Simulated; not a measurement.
Runs of the program on SrN2. It takes space group I4/mmm (No. 139, tetragonal). The conventional cell has a = 3.811 Å, b = 3.811 Å, c = 6.290 Å, α = 90.00°, β = 90.00°, γ = 90.00°. Sr (site symmetry 4/mmm) is surrounded by 10 N at 2.52 to 2.77 Å. N (site symmetry 4mm) is surrounded by 1 N at 1.25 Å. The cell comes from a database or a generator and needn't be the stable form of this composition.

```csv
screening (1/Å),share of exact exchange,gap on the mesh (eV),pressure (GPa),largest force (eV/Å)
0.2,0.25,none,-2.1,1.20
0.4,0.25,none,-1.7,(b)
0.3,0.25,none,-1.9,1.15
0.2,0.4,none,(a),1.99
```

Alike in all rows: task single point; level HSE06 form with a typed share of exact exchange; potentials or basis built-in PAW; no spin polarisation; cell as given; k mesh 5 × 5 × 5; cutoff (eV) 420; smearing fermi-dirac 0.05 eV; the mesh is coarse, so values aren't converged.

Task: Fill in the values left out.

Result: (a) -4.1; (b) 1.09.

Caveats: all runs use coarse meshes; the PAW data sets come from PBE, with cores solved anew for the run's functional, which leaves a small shift of forces and pressure; forces of over 1 eV/Å show positions far from the minimum, so gaps and moduli don't describe the material at rest; the thresholds are loose for stress.

A k mesh can miss the band edges, and the runs leave out spin-orbit coupling on Sr.

A gap of «none» marks a metal or a gap under the smearing width.

Run times: 4 timed runs behind this (inputs of 3 atoms) took 15 to 22 s of wall time each, on 2 threads of Intel Xeon Platinum 8223CL (Skylake/Cascade Lake) or Intel Xeon Platinum 8259CL (Skylake/Cascade Lake). Launch command: `dft run input.yaml --threads 2 --pin off --max-ram 5632MiB --backend cpu --events-out ev --progress --plain --runs-dir out`. The hosts were shared, so the times are rough. The program was a development build.
